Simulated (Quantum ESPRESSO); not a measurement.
Runs of Quantum ESPRESSO 7.5 on BW. The structure is orthorhombic, space group Cmcm (No. 63). The conventional cell has a = 3.162 Å, b = 8.482 Å, c = 3.095 Å, α = 90.00°, β = 90.00°, γ = 90.00°. W (site symmetry m2m) has 7 B at 2.32 to 2.50 Å as nearest neighbours. Around B (site symmetry m2m) lie 2 B at 1.86 Å. The cell comes from a database or a generator and needn't be the stable form of this composition.

| task | level | potentials or basis | U | cell | cutoff (eV) | smearing | mixing beta | hubbard projectors | gap on the mesh (eV) | pressure (GPa) | largest force (eV/Å) |
| --- | --- | --- | --- | --- | --- | --- | --- | --- | --- | --- | --- |
| phonons | PBEsol | GBRV 1.5 PBEsol | - | relaxed | 762 | gaussian 0.2 eV | 0.5 | - | none | 0.0 | - |
| single point | PBEsol+U | GBRV 1.5 PBEsol | W d U = 4 eV | as given | 762 | fermi-dirac 0.05 eV | 0.3 | atomic | none | (a) | 0.24 |
| single point | PBEsol+U | GBRV 1.5 PBEsol | W d U = 5 eV | as given | 762 | fermi-dirac 0.05 eV | 0.3 | atomic | none | -15.8 | 0.29 |
| band structure | PBEsol | PseudoDojo 0.4.1 SR PBEsol standard | - | as given | 1034 | fermi-dirac 0.05 eV | 0.5 | - | none | -3.4 | 0.05 |
| single point | PBEsol | GBRV 1.5 PBEsol | - | as given | 762 | fermi-dirac 0.05 eV | 0.5 | atomic | none | -3.4 | (b) |
| single point | PBEsol+U | GBRV 1.5 PBEsol | W d U = 3 eV | as given | 762 | fermi-dirac 0.05 eV | 0.3 | atomic | none | -10.9 | 0.19 |
| single point | PBEsol+U | GBRV 1.5 PBEsol | W d U = 2 eV | as given | 762 | fermi-dirac 0.05 eV | 0.3 | atomic | none | -8.4 | 0.14 |

Alike in all rows: no spin polarisation; k mesh 9 × 9 × 9.

**Question.** Fill in the values left out.

**Answer.** (a) -13.3; (b) 0.04.

Caveats: U without spin polarisation on a metal has little footing (some runs); the U is typed as a test and isn't derived for this compound (some runs); the mesh is thin for the phonons of a metal (some runs).

A k mesh can miss the band edges, and the runs leave out spin-orbit coupling on W.

A gap of «none» marks a metal or a gap under the smearing width.

Not every run made on this cell is shown here.

Wall time of the runs: PBEsol single point (4 atoms), 64 s on 2 MPI ranks; PBEsol+U single point (4 runs, 4 atoms), 82 to 88 s each on 2 MPI ranks; PBEsol band structure (4 atoms), 2.5 min on 2 MPI ranks; PBEsol phonon run, 33 min on 4 MPI ranks. They ran on Arm Neoverse V1 or Arm Neoverse V2. The times give a sense of scale, and aren't a controlled comparison. The hosts were shared with other jobs, which can slow a run.
